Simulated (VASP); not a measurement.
**HfPbO3: single point with PBE**

The system is HfPbO3.

```xyz
5
Lattice="4.3155 0.0000 0.0000 0.0000 4.3155 0.0000 0.0000 0.0000 4.3155" Properties=species:S:1:pos:R:3 pbc="T T T"
Hf    2.1577    2.1577    2.1577
Pb    0.0000    0.0000    0.0000
O     0.0000    2.1577    2.1577
O     2.1577    0.0000    2.1577
O     2.1577    2.1577    0.0000
```

The cell comes from a database or a generator and needn't be the stable form of this composition.

```
Program             : VASP 6.6.1
Task                : single point
Functional          : PBE
Potentials or basis : VASP PAW PBE potentials, release 64 (Hf_pv, Pb_d, O)
Cutoff              : 520 eV
k mesh              : 4 × 4 × 4
Occupations         : gaussian, width 0.01 eV
Spin                : no spin polarisation
```

```yaml
Pressure: -14.8 GPa
Band_gap_on_the_k_mesh: 2.07 eV, indirect (least direct gap 2.38 eV)
```

Levels at points of the mesh, in eV from the valence-band top:
```tsv
k point	band 17	band 18	band 19	band 20	band 21	band 22	band 23	band 24	band 25	band 26
(0.00, 0.00, 0.00)	-0.82	-0.82	-0.60	-0.60	-0.60	3.84	3.84	3.84	5.62	5.62
(0.50, 0.00, 0.00)	-1.72	-1.04	-0.56	-0.56	-0.31	2.07	3.90	4.60	4.60	6.27
(0.50, 0.50, 0.00)	-1.75	-1.75	-1.71	-1.24	0.00	3.91	3.91	3.92	5.72	5.72
(0.50, 0.50, 0.50)	-3.49	-3.49	-0.01	-0.01	-0.01	5.03	5.03	5.03	6.93	6.93
```

Run time: 26 s on 1 thread of AMD EPYC 7R13 Processor (Zen 3), on a shared host, peak memory 0.16 GiB.

Caveat: spin-orbit coupling is left out, which as a rule narrows the gap of such compounds by several tenths of an eV. Expect the measured gap to be larger: semilocal functionals such as PBE lack the derivative discontinuity.
